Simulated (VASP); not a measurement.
Crystal: ThTe.

```
Th Te
1.0
     3.83800    0.00000    0.00000
     0.00000    3.83800    0.00000
     0.00000    0.00000    3.83800
Th Te
1 1
Direct
  0.50000 0.50000 0.50000
  0.00000 0.00000 0.00000
```

| Property | Result |
| --- | --- |
| Program | VASP 6.6.1 |
| Task | single point |
| Functional | r2SCAN |
| Potentials or basis | VASP PAW PBE potentials, release 64 (Th, Te) |
| Cutoff | 900 eV |
| k mesh | 9 × 9 × 9 |
| Occupations | gaussian, width 0.02 eV |
| Spin | no spin polarisation |

On this cell: pressure 1.9 GPa; largest force zero by symmetry; band gap on the k mesh none (metal or under the smearing width).

The same run follows on a disturbed copy (grid = ENCUT=900 k=9x9x9 ISMEAR=0 SIGMA=0.02 PREC=Accurate EDIFF=1e-08 LREAL=False ADDGRID=False LASPH=True; atoms moved at random, drawn with an rms of 0.1 Å):

```
Th Te
1.0
     3.83800    0.00000    0.00000
     0.00000    3.83800    0.00000
     0.00000    0.00000    3.83800
Th Te
1 1
Direct
  0.49740 0.51411 0.48673
  0.01885 0.99853 0.99686
```

Task: What changes?

Result: The energy (extrapolated to zero smearing) moves by +12.4 meV/atom; pressure 2.2 GPa; largest force 0.460 eV/Å; band gap on the k mesh none (metal or under the smearing width).

Forces on the atoms (eV/Å):
```
Th   0.347 -0.254  0.165
Te  -0.347  0.254 -0.165
```

Stress tensor (GPa, compression positive):
```
 2.19 -0.36  0.23
-0.36  2.21 -0.17
 0.23 -0.17  2.22
```

Caveats: the PAW data sets were made with another functional, which shifts forces and pressure a little; spin-orbit coupling is left out, which moves the levels of the heavy elements.

Timing: of two timed runs behind this (r2SCAN single point; inputs of 2 atoms), the shorter took 4.8 min of wall time and the longer 39 min, on one MPI rank of Intel Xeon Platinum 8488C (Sapphire Rapids). Launch command: `mpirun -np 1 vasp_std > vasp.out`. The hosts were shared, so the times are rough.
